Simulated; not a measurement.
# SrGeO3 (Pm-3m): a series of runs

The runs below take SrGeO3 through single point, with LDA, PBE.

Program: an electronic-structure code. These are calculated values, not measurements. Logs are shortened: lines on timing, memory, paths and dates and some standing lists are left out, and cuts for length are marked.

### 1 The crystal as given

Symmetry: Pm-3m, No. 221, cubic system. The conventional cell has a = 3.857 Å, b = 3.857 Å, c = 3.857 Å, α = 90.00°, β = 90.00°, γ = 90.00°. Around Sr (site symmetry m-3m) lie 12 O at 2.73 Å. Ge (site symmetry m-3m) is surrounded by 6 O at 1.93 Å. O (site symmetry 4/mmm) has 2 Ge at 1.93 Å as nearest neighbours.

The cell comes from a database or a generator and needn't be the stable form of this composition.

### 2 Single point, LDA

input.yaml reads:

```yaml
crystal:
  lattice:
    - [3.85681, 0.0, 0.0]
    - [0.0, 3.85681, 0.0]
    - [0.0, 0.0, 3.85681]
  atoms:
    - { symbol: Sr, position: [0.0, 0.0, 0.0] }
    - { symbol: Ge, position: [0.5, 0.5, 0.5] }
    - { symbol: O, position: [0.0, 0.5, 0.5] }
    - { symbol: O, position: [0.5, 0.0, 0.5] }
    - { symbol: O, position: [0.5, 0.5, 0.0] }
hamiltonian:
  xc: lda
  pseudopotentials: { kind: paw }
kpoints:
  mp_grid: { grid: [7, 7, 7] }
scf:
  occupations: { method: gaussian, width: 0.1 }
output:
  forces: true
  stress: true
  eigenvalues: true
```

Potentials or basis: built-in PAW.

Command:

```bash
> dft run input.yaml --threads 2 --pin off --max-ram 5632MiB --backend cpu --events-out ev --progress --plain --runs-dir out
```

Output:

```text
Warning: RAYON_NUM_THREADS=2 ignored (pool sized by the plan → 2); use --threads N
Engine: dft, aarch64-unknown-linux-gnu
Pseudopotentials: kind: paw
Pseudopotential: Sr, paw, valence charge 10, recommended cutoff 420 eV (normal), Sr.paw
Pseudopotential: Ge, paw, valence charge 14, recommended cutoff 420 eV (normal), Ge.paw
Pseudopotential: O, paw, valence charge 6, recommended cutoff 420 eV (normal), O.paw
Functional definition: SPW92
  exchange = slater_x
  correlation = pw_c
Crystal: 5 atoms, lattice volume = 57.370 Å³
Basis set: ecut = 420 eV, 1141 PW (Γ)
Bands: 26, of which v1, the nominal top of the filled ones, is band 21 counted from 1 (20 counted from 0)
Symmetry: 48 space group operations
Space group: Pm-3m (ITA 221), of the structure as read, at distance tolerance 3.9e-5 Å
k-points: 20 of 343
Non-local potential: Sr, projectors of the file, l = 0: 3, l = 1: 2, l = 2: 2
Non-local potential: Ge, projectors of the file, l = 0: 2, l = 1: 2, l = 2: 3, l = 3: 1
Non-local potential: O, projectors of the file, l = 0: 2, l = 1: 2, l = 2: 1
PAW form: soft (Blöchl's): semilocal exchange-correlation on the pseudo side does not see the compensation charge
PAW frozen core: Sr, regenerated for the run's functional, and the local potential with it (the file was generated under x = pbe(κ = 0.804, μ = 0.2195149727645171), c = pbe(β = 0.06672455060314922))
PAW frozen core: Ge, regenerated for the run's functional, and the local potential with it (the file was generated under x = pbe(κ = 0.804, μ = 0.2195149727645171), c = pbe(β = 0.06672455060314922))
PAW frozen core: O, regenerated for the run's functional, and the local potential with it (the file was generated under x = pbe(κ = 0.804, μ = 0.2195149727645171), c = pbe(β = 0.06672455060314922))
PAW one-centre angular grid: Sr, 110 points (default); XC on 64 Gauss nodes
PAW one-centre angular grid: Ge, 590 points (default); XC on 64 Gauss nodes
PAW one-centre angular grid: O, 110 points (default); XC on 64 Gauss nodes
Initial density: superposition of atomic densities (neutral atoms: chi_scale 0, normalization atom), corrected by the library's trained network
Initial wavefunctions: pseudopotential atomic-orbital guess
Functional: x = slater, c = lda
SCF iter   1: F=—  HF=-9330.022054 eV  |F-HF|=—  |Δ(HF+E_count)|=         —  Δρ=1.60e-2  dr2=1.25e-1  ethr=1.77e-3  ⟨swp⟩=6.3  Hψ=2681  notcnv=0
preconditioner: auto → Resta (q_TF=auto, 2.590 Å⁻¹)  ε∞=3.6  [insulator: Δε(μ)=0.635 eV  Ē_g=19.320 eV  σ=0.100 eV  W_gap=0.92  n_scr=18 (ndim 8)  ℏωp=31.0 eV  f_vac=0.000  D(μ)=0.18/eV (n_scr^D=0)  ε∞_Penn≈3.6]
SCF iter   2: F=—  HF=-9329.984781 eV  |F-HF|=—  |Δ(HF+E_count)|=   3.73e-2  Δρ=3.83e-3  dr2=3.01e-3  ethr=2.97e-4  ⟨swp⟩=2.0  Hψ=922  notcnv=0  defer=16
SCF iter   3: F=—  HF=-9329.983885 eV  |F-HF|=—  |Δ(HF+E_count)|=   8.96e-4  Δρ=1.86e-3  dr2=1.05e-3  ethr=7.16e-6  ⟨swp⟩=2.0  Hψ=682  notcnv=0  defer=16
SCF iter   4: F=—  HF=-9329.983598 eV  |F-HF|=—  |Δ(HF+E_count)|=   2.88e-4  Δρ=3.45e-4  dr2=4.10e-5  ethr=2.49e-6  ⟨swp⟩=3.0  Hψ=968  notcnv=0  defer=16
SCF iter   5: F=—  HF=-9329.983570 eV  |F-HF|=—  |Δ(HF+E_count)|=   2.79e-5  Δρ=9.50e-5  dr2=4.58e-6  ethr=9.77e-8  ⟨swp⟩=2.0  Hψ=808  notcnv=0  defer=16
SCF iter   6: F=—  HF=-9329.983570 eV  |F-HF|=—  |Δ(HF+E_count)|=   7.63e-8  Δρ=2.60e-5  dr2=3.09e-7  ethr=1.09e-8  ⟨swp⟩=2.5  Hψ=907  notcnv=0  defer=16
SCF iter   7: F=-9329.983570 eV  HF=-9329.983570 eV  |F-HF|=8.35e-9  |Δ(HF+E_count)|=   7.34e-8  Δρ=5.20e-6  dr2=1.13e-8  ethr=2.38e-10  ⟨swp⟩=9.8  Hψ=2497  notcnv=0
SCF 1 converged in 7 iterations: F = -9329.983570 eV  dr2 = 1.13e-8
SCF converged after 7 iterations
Free energy (F): -9329.983570 eV
Harris-Foulkes:  -9329.983570 eV  (|F-HF|=8.35e-9)
Internal energy: -9329.982658 eV  (E = F + TS)
E sigma→0 (E₀):  -9329.983114 eV
Entropy (-TS):   -0.000912 eV (-0.182 meV/atom)
Fermi energy:    9.866729 eV
--- Per-component energies (eV) ---
  E_band       = -137.061625
  E_kinetic    = 883.585015
  E_local      = -3730.562287  (includes V_loc(G=0)·N_el)
  E_nonlocal   = 783.802968
  E_hartree    = 1458.862265
  E_xc         = -465.301250
  E_vxc        = -508.461273  (∫ρ·V_xc dr)
  E_paw        = -4987.242619  (= ΣΔE_a)
  E_vpaw       = -483.156066  (= ΣTr[D̂ρ^β])
  E_aug_tail   = 0.008130  (compensation charges beyond the density's cutoff)
  E_ewald      = -3275.628104
  E_core_change = 2.493226  (= ΣΔE_core)
  E_smearing   = -0.000912  (= −TS)
  E_closure    = -0.000000  (closes the sum)
  Σ components = -9329.983570   (vs F -9329.983570, Δ=0.00e0)
--- Forces (eV/Å), atoms counted from 1 ---
  atom   1  Sr     0.00000000     0.00000000     0.00000000
  atom   2  Ge     0.00000000    -0.00000000     0.00000000
  atom   3  O      0.00000000     0.00000000    -0.00000000
  atom   4  O     -0.00000000    -0.00000000    -0.00000000
  atom   5  O      0.00000000    -0.00000000     0.00000000
  max |Σ_I F_I| component: 3.48e-29 eV/Å
--- Stress (GPa, compression-positive) ---
      -12.064052       0.000000       0.000000
       -0.000000     -12.064052       0.000000
        0.000000       0.000000     -12.064052
  P = ⅓ Tr σ = -12.0641 GPa (-120.641 kbar)
--- Band table (eV; the first three rows and the last of 20) ---
  k-point 0: bands = ["-22.4075", "-14.6687", "-14.6687", "-14.4313", "-14.4313", "-14.4313", "-9.0725", "-5.7974", "-5.7974", "-4.4835", "-4.4835", "-4.4835", "3.7939", "3.7939", "3.7939", "8.5898", "8.5898", "8.5898", "9.0624", "9.0624", "9.0624", "9.4909", "15.2637", "15.2637", "16.5465", "17.3869"]
  k-point 1: bands = ["-22.4016", "-14.6685", "-14.6549", "-14.4326", "-14.4326", "-14.4313", "-9.0264", "-6.1070", "-5.7884", "-4.4654", "-4.4654", "-4.3082", "3.7343", "3.8085", "3.8085", "8.3231", "8.4018", "8.4819", "8.4819", "8.9716", "8.9716", "10.5492", "15.6103", "15.6435", "17.0094", "17.4954"]
  k-point 2: bands = ["-22.3882", "-14.6681", "-14.6238", "-14.4355", "-14.4355", "-14.4312", "-8.8966", "-6.6685", "-5.7680", "-4.4242", "-4.4242", "-4.0843", "3.6873", "3.8373", "3.8373", "7.5319", "8.0254", "8.2859", "8.2859", "8.7477", "8.7477", "12.2069", "16.4860", "16.4909", "17.7725", "18.2383"]
  k-point 19: bands = ["-22.3294", "-14.5546", "-14.5546", "-14.4445", "-14.4445", "-14.4442", "-7.3298", "-7.0702", "-7.0702", "-4.7125", "-4.7125", "-4.6217", "-0.9698", "6.7479", "6.8916", "6.8916", "7.9260", "7.9260", "9.6551", "9.6551", "9.7658", "15.5981", "16.0199", "16.0199", "18.2920", "19.7011"]
```

It took 0.98 s on 2 threads of Arm Neoverse V2, shared host; peak memory 0.32 GiB.

What came out:

```yaml
Free_energy: -9329.9836 eV
Pressure: -12.1 GPa
Band_gap_on_the_k_mesh: none (metal or under the smearing width)
```

Caveat: the pressure holds a Pulay correction of +0.9 GPa for the finite cutoff; the PAW data sets come from PBE, with cores solved anew for the run's functional, which leaves a small shift of forces and pressure.

### 3 Single point, PBE

input.yaml: that of step 2 with these lines changed.

```diff
@@ -12,3 +12,3 @@
 hamiltonian:
-  xc: lda
+  xc: pbe
   pseudopotentials: { kind: paw }
@@ -17,3 +17,3 @@
 scf:
-  occupations: { method: gaussian, width: 0.1 }
+  occupations: { method: gaussian, width: 0.02 }
 output:
```

Potentials or basis: built-in PAW.

Command:

```bash
> dft run input.yaml --threads 2 --pin off --max-ram 5632MiB --backend cpu --events-out ev --progress --plain --runs-dir out
```

It took 0.98 s on 2 threads of Arm Neoverse V2, shared host; peak memory 0.32 GiB.

The run converged. Its results:

```yaml
Free_energy: -9544.8992 eV
Pressure: -0.2 GPa
Band_gap_on_the_k_mesh: none (metal or under the smearing width)
```

Levels at points of the mesh, in eV from the Fermi level:
```tsv
k point	band 17	band 18	band 19	band 20	band 21	band 22	band 23	band 24	band 25	band 26
(0.00, 0.00, 0.00)	-1.18	-1.18	-0.70	-0.70	-0.70	-0.15	5.68	5.68	7.08	7.73
```

Caveat: the pressure holds a Pulay correction of +0.6 GPa for the finite cutoff.
